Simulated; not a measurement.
Which way does AgBr + TlCl ⇌ AgCl + TlBr run?

Plane-wave DFT with scalar-relativistic PAW potentials, cutoff 420 eV, Γ-centred meshes chosen by cell and gap, Gaussian smearing with energies taken to zero width. Every cell was relaxed (cell and atoms) in a run of its own, within the symmetry of its start. Functional: PBEsol.

Total energies hold large constants for each element; a whole number of eV per atom of each element is taken off below, which cancels in a balanced reaction.

| compound | lowest structure computed | structures tried | V (Å³/atom) | gap on mesh (eV) | E (eV per formula unit, common shift removed) |
| --- | --- | --- | --- | --- | --- |
| AgBr | Fm-3m | 2 | 22.83 | 0.50 | -1.2513 |
| TlCl | Cmcm | 3 | 29.11 | 2.38 | -1.3368 |
| AgCl | Fm-3m | 2 | 20.22 | 0.72 | -0.8051 |
| TlBr | Cmcm | 3 | 32.08 | 2.06 | -1.7076 |

Work out the reaction energy at 0 K.

ΔE = E(AgCl) + E(TlBr) − E(AgBr) − E(TlCl) = 0.075 eV, or 7.3 kJ per mole of reaction (18.9 meV/atom). The left side is lower: Ag takes Br and Tl takes Cl. Pauling's electronegativities (Tl 1.62, Ag 1.93; Br 2.96, Cl 3.16) would pair Tl with Cl, the most ionic bond; the result follows that. All four are computed as solids; where they are solids at ordinary conditions entropy changes little. A lower structure that wasn't tried would shift the value, and mixed crystals may lie lower than either side. This functional puts TlCl lowest in Cmcm, which isn't its usual phase at room temperature. This functional puts TlBr lowest in Cmcm, which isn't its usual phase at room temperature.

Spin-orbit coupling is left out, which matters for the bands of heavy elements. For Tl, Pb and Bi spin-orbit coupling shifts energies too.

Timing: 4 timed runs behind this (PBEsol cell relaxation; inputs of 2 to 4 atoms) needed 2.8 s to 1.7 min of wall time each, on 1 to 4 threads of Arm Neoverse V2 or Intel Xeon 6975P-C (Granite Rapids), where recorded. Some hosts were shared with other jobs. The program was a development build.
